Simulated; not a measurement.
Input, command and steps of a relaxation.

```yaml
crystal:
  lattice:
    - [1.22804797, -2.12706182, 0.0]
    - [1.22804797, 2.12706182, 0.0]
    - [0.0, 0.0, 7.17326776]
  atoms:
    - { symbol: C, position: [0.08337946, 0.91662054, 0.7531376] }
    - { symbol: C, position: [0.58337946, 0.41662054, 0.2468624] }
    - { symbol: C, position: [0.91662054, 0.08337946, 0.2468624] }
    - { symbol: C, position: [0.41662054, 0.58337946, 0.7531376] }
basis:
  ecutwfc: 420
kpoints:
  mp_grid: { grid: [18, 18, 6] }
hamiltonian:
  xc: pbe
  dispersion: d3bj
scf:
  occupations: { method: gaussian, width: 0.1 }
output:
  forces: true
  stress: true
  eigenvalues: true
  write_density: true
  write_potential: true
  elf: true
  volumetric_format: npy
relax:
  adjacent_minimum: "off"
  f_tol: 0.005
  max_steps: 80
  cell: { stress_tol: 0.05 }
```

```bash
dft run input.yaml --threads 1 --pin off --max-ram 2560MiB --backend cpu --events-out ev --progress --plain --runs-dir out
```

These are results of DFT PBE+D3(BJ), scalar-relativistic, plane waves, PAW, not measurements.

Of 12 frames 9 are shown, positions in Å and forces in eV/Å; the SCF threshold varies from step to step. Steps run on the plane waves of an earlier cell, with a Pulay correction in the pressure. The basis is chosen afresh for the last frame, the zero of the energies, and at times for earlier ones too; energy and pressure step there, also at an unchanged geometry. The mark taken_back stands on steps that the optimiser undid.

```xyz
4
Lattice="1.2280 -2.1271 0.0000 1.2280 2.1271 0.0000 0.0000 0.0000 7.1733" Properties=species:S:1:pos:R:3:forces:R:3 pbc="T T T" step=1 free_energy_over_end_meV_per_atom=3.29 pressure_GPa=2.65
C     1.2280    1.7724    5.4025    0.0000    0.0246   -0.0061
C     1.2280   -0.3547    1.7708    0.0000    0.0246    0.0061
C     1.2280   -1.7724    1.7708    0.0000   -0.0246    0.0061
C     1.2280    0.3547    5.4025    0.0000   -0.0246   -0.0061
4
Lattice="1.2315 -2.1324 0.0000 1.2315 2.1324 0.0000 0.0000 0.0000 6.9724" Properties=species:S:1:pos:R:3:forces:R:3 pbc="T T T" step=2 free_energy_over_end_meV_per_atom=0.29 pressure_GPa=0.70
C     1.2315    1.7770    5.1924    0.0000    0.0129    0.0161
C     1.2315   -0.3555    1.7801    0.0000    0.0129   -0.0161
C     1.2315   -1.7770    1.7801    0.0000   -0.0129   -0.0161
C     1.2315    0.3555    5.1924    0.0000   -0.0129    0.0161
4
Lattice="1.2356 -2.1387 0.0000 1.2356 2.1387 0.0000 0.0000 0.0000 6.7300" Properties=species:S:1:pos:R:3:forces:R:3 pbc="T T T" step=3 free_energy_over_end_meV_per_atom=1.62 pressure_GPa=-1.48 taken_back
C     1.2356    1.7824    5.1244    0.0000   -0.0032   -0.0591
C     1.2356   -0.3563    1.6056    0.0000   -0.0032    0.0591
C     1.2356   -1.7824    1.6056    0.0000    0.0032    0.0591
C     1.2356    0.3563    5.1244    0.0000    0.0032   -0.0591
4
Lattice="1.2325 -2.1363 0.0000 1.2325 2.1363 0.0000 0.0000 0.0000 6.8597" Properties=species:S:1:pos:R:3:forces:R:3 pbc="T T T" step=5 free_energy_over_end_meV_per_atom=-0.75 pressure_GPa=-0.25 taken_back
C     1.2325    1.7798    5.1434    0.0000    0.0398    0.0008
C     1.2325   -0.3565    1.7164    0.0000    0.0398   -0.0008
C     1.2325   -1.7798    1.7164    0.0000   -0.0398   -0.0008
C     1.2325    0.3565    5.1434    0.0000   -0.0398    0.0008
4
Lattice="1.2328 -2.1344 0.0000 1.2328 2.1344 0.0000 0.0000 0.0000 6.8551" Properties=species:S:1:pos:R:3:forces:R:3 pbc="T T T" step=6 free_energy_over_end_meV_per_atom=-0.82 pressure_GPa=0.03
C     1.2328    1.7787    5.1377    0.0000    0.0038    0.0020
C     1.2328   -0.3557    1.7174    0.0000    0.0038   -0.0020
C     1.2328   -1.7787    1.7174    0.0000   -0.0038   -0.0020
C     1.2328    0.3557    5.1377    0.0000   -0.0038    0.0020
4
Lattice="1.2329 -2.1344 0.0000 1.2329 2.1344 0.0000 0.0000 0.0000 6.8531" Properties=species:S:1:pos:R:3:forces:R:3 pbc="T T T" step=7 free_energy_over_end_meV_per_atom=-0.83 pressure_GPa=0.00
C     1.2329    1.7788    5.1392    0.0000    0.0000    0.0003
C     1.2329   -0.3556    1.7139    0.0000    0.0000   -0.0003
C     1.2329   -1.7788    1.7139    0.0000    0.0000   -0.0003
C     1.2329    0.3556    5.1392    0.0000    0.0000    0.0003
4
Lattice="1.2329 -2.1344 0.0000 1.2329 2.1344 0.0000 0.0000 0.0000 6.8531" Properties=species:S:1:pos:R:3:forces:R:3 pbc="T T T" step=8 free_energy_over_end_meV_per_atom=0.07 pressure_GPa=-0.16
C     1.2329    1.7788    5.1392    0.0000    0.0000    0.0003
C     1.2329   -0.3556    1.7139    0.0000    0.0000   -0.0003
C     1.2329   -1.7788    1.7139    0.0000    0.0000   -0.0003
C     1.2329    0.3556    5.1392    0.0000    0.0000    0.0003
4
Lattice="1.2328 -2.1342 0.0000 1.2328 2.1342 0.0000 0.0000 0.0000 6.8086" Properties=species:S:1:pos:R:3:forces:R:3 pbc="T T T" step=10 free_energy_over_end_meV_per_atom=0.01 pressure_GPa=-0.03
C     1.2328    1.7786    5.1064    0.0000    0.0001    0.0001
C     1.2328   -0.3556    1.7022    0.0000    0.0001   -0.0001
C     1.2328   -1.7786    1.7022    0.0000   -0.0001   -0.0001
C     1.2328    0.3556    5.1064    0.0000   -0.0001    0.0001
4
Lattice="1.2328 -2.1341 0.0000 1.2328 2.1341 0.0000 0.0000 0.0000 6.7990" Properties=species:S:1:pos:R:3:forces:R:3 pbc="T T T" step=12 free_energy_over_end_meV_per_atom=0.00 pressure_GPa=-0.01
C     1.2328    1.7786    5.0992    0.0000    0.0000    0.0000
C     1.2328   -0.3556    1.6998    0.0000    0.0000    0.0000
C     1.2328   -1.7786    1.6998    0.0000    0.0000    0.0000
C     1.2328    0.3556    5.0992    0.0000    0.0000    0.0000
```

It took 3 min on 1 thread of AMD EPYC (Zen 3), with other jobs on the host, peak memory 0.47 GiB.